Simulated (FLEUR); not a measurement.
Ti3Ag: equation of state with LDA

The system is Ti3Ag.

```
CELL_PARAMETERS angstrom
4.18700 0.00000 0.00000
0.00000 4.18700 0.00000
0.00000 0.00000 3.95000
ATOMIC_POSITIONS crystal
Ag 0.00000 0.00000 0.00000
Ti 0.50000 0.50000 0.00000
Ti 0.50000 0.00000 0.50000
Ti 0.00000 0.50000 0.50000
```

```json
{
  "Program": "FLEUR MaX-R8.1 (later development tree)",
  "Task": "equation of state",
  "Functional": "LDA",
  "Potentials or basis": "all-electron",
  "Basis": "FLAPW",
  "Kmax": "4.38 1/bohr",
  "k mesh": "7 × 7 × 7",
  "Occupations": "fermi-dirac, width 0.05 eV",
  "Spin": "no spin polarisation"
}
```

```yaml
Equilibrium_volume: "15.84 Å³/atom (rough: see the caveat)"
Bulk_modulus_at_fixed_shape_and_positions: 138 GPa (rough)
```

Energy against volume, from the lowest point:
```tsv
volume (Å³/atom)	energy (meV/atom)
16.273	0.00
16.619	10.27
17.312	45.34
18.004	96.46
18.351	126.97
```

Caveat: the minimum lies near or beyond the end of the volumes run; the cell was scaled at fixed shape and fractional positions, which overstates the stiffness of a crystal with free parameters, most of all of layers and chains.
